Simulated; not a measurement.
Nb2O5: density of states with PBE+U

Nb2O5:

```xyz
7
Lattice="6.5037 -1.9294 0.0000 6.5037 1.9294 0.0000 -0.0588 0.0000 4.0182" Properties=species:S:1:pos:R:3 pbc="T T T"
Nb    1.9019    0.0000    0.2735
Nb   11.0468    0.0000    3.7447
O     4.0375    0.0000    3.9964
O     8.9111    0.0000    0.0218
O     0.0000    0.0000    0.0000
O     1.9083    0.0000    2.0719
O    11.0404    0.0000    1.9463
```

The cell comes from a database or a generator and needn't be the stable form of this composition.

```
Program             : unnamed code
Task                : density of states
Functional          : PBE
Potentials or basis : built-in PAW
Cutoff              : 420 eV (not typed: the program's choice for these potentials)
k mesh              : 5 × 5 × 5
Occupations         : fermi-dirac, width 0.05 eV
Spin                : no spin polarisation
Hubbard terms       : Nb d U = 5 eV
Hubbard projectors  : ortho-atomic (the default)
Double counting     : fll (the default)
```

```
Pressure               : -0.6 GPa
Largest force          : 0.276 eV/Å
Band gap on the k mesh : 2.82 eV, indirect (least direct gap 3.46 eV)
```

Forces on the atoms (eV/Å):
```
Nb  -0.097  0.000  0.114
Nb   0.097  0.000 -0.114
O   -0.063  0.000 -0.017
O    0.063  0.000  0.017
O    0.000  0.000  0.000
O   -0.034  0.000 -0.274
O    0.034  0.000  0.274
```

Stress tensor (GPa, compression positive):
```
-0.72  0.00  0.06
 0.00  1.26  0.00
 0.06  0.00 -2.29
```

Levels at points of the mesh, in eV from the valence-band top:
```
           k point  band 24  band 25  band 26  band 27  band 28  band 29  band 30  band 31  band 32  band 33
(0.00, 0.00, 0.00)    -1.25    -1.03    -0.98    -0.81    -0.71     3.00     3.23     3.45     4.60     4.92
```

States per cell in windows of 1 eV (zero at the valence-band top; states under -8 eV left out):
| from (eV) | total |
| --- | --- |
| -8.0 | 0.00 |
| -7.0 | 0.00 |
| -6.0 | 1.67 |
| -5.0 | 4.92 |
| -4.0 | 4.88 |
| -3.0 | 6.38 |
| -2.0 | 7.07 |
| -1.0 | 5.03 |
| 0.0 | 0.05 |
| 1.0 | 0.00 |
| 2.0 | 0.03 |
| 3.0 | 3.40 |
| 4.0 | 5.55 |
| 5.0 | 3.94 |
| 6.0 | 2.19 |
| 7.0 | 2.86 |

Eigenvalues of the final occupation matrices:
| site | spin | trace | eigenvalues |
| --- | --- | --- | --- |
| site 1 | 1 | 1.44 | 0.21 0.28 0.29 0.31 0.35 |
| site 2 | 1 | 1.44 | 0.21 0.28 0.29 0.31 0.35 |

It took 9.2 s on 4 threads of Arm Neoverse V1, on a shared host, peak memory 0.86 GiB.

Caveat: odd divisions of the mesh miss points on the zone boundary, where band edges often lie, so the gap on the mesh can be too wide; the pressure holds a Pulay correction of +0.6 GPa for the finite cutoff. A k mesh can miss the band edges.
